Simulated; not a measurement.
**CaWO4 with hamiltonian.xc changed**

Computed with a plane-wave PAW code (scalar-relativistic, PAW set soft_2): PBE, no spin polarisation, 420 eV cutoff, k-mesh 6×6×6. These are the settings of the reference run.

Cell:

```
CELL_PARAMETERS angstrom
-2.65198 2.65198 5.76025
2.65198 -2.65198 5.76025
2.65198 2.65198 -5.76025
ATOMIC_POSITIONS crystal
Ca 0.25000 0.75000 0.50000
Ca 0.50000 0.50000 0.00000
W 0.75000 0.25000 0.50000
W 0.00000 0.00000 0.00000
O 0.15727 0.76552 0.09312
O 0.67240 0.06414 0.90688
O 0.59273 0.48448 0.40688
O 0.07760 0.18586 0.59312
O 0.51552 0.92240 0.10826
O 0.81414 0.40727 0.89174
O 0.23448 0.32760 0.39174
O 0.93586 0.84273 0.60826
```

The reference run of this cell is solved again as a single point with these keys changed:

| key | reference run | changed run |
| --- | --- | --- |
| hamiltonian.xc | pbe | revpbe |

Q: Does this change matter?

A: 

| quantity | reference run | changed run |
| --- | --- | --- |
| pressure (GPa) | 0.0 | 2.9 |
| largest force (eV/Å) | 0.01 | 0.03 |
| gap on the mesh (eV) | 4.12 | 4.15 |

The Hamiltonian isn't the same, so energies aren't compared. It took 7 iterations.

Caveats: a single point, atoms not relaxed again; semilocal functionals make gaps too small and can close them.

Run times: of two timed runs behind this (inputs of 12 atoms), the shorter needed 4.4 s of wall time and the longer 36 s, on 8 threads of Arm Neoverse N1. Of these: PBE cell relaxation, 36 s. Launch command: `dft run input.yaml --threads 8 --pin off --max-ram 14336MiB --backend cpu --events-out ev --progress --plain --runs-dir out`. The hosts were shared, and the program was a development build.
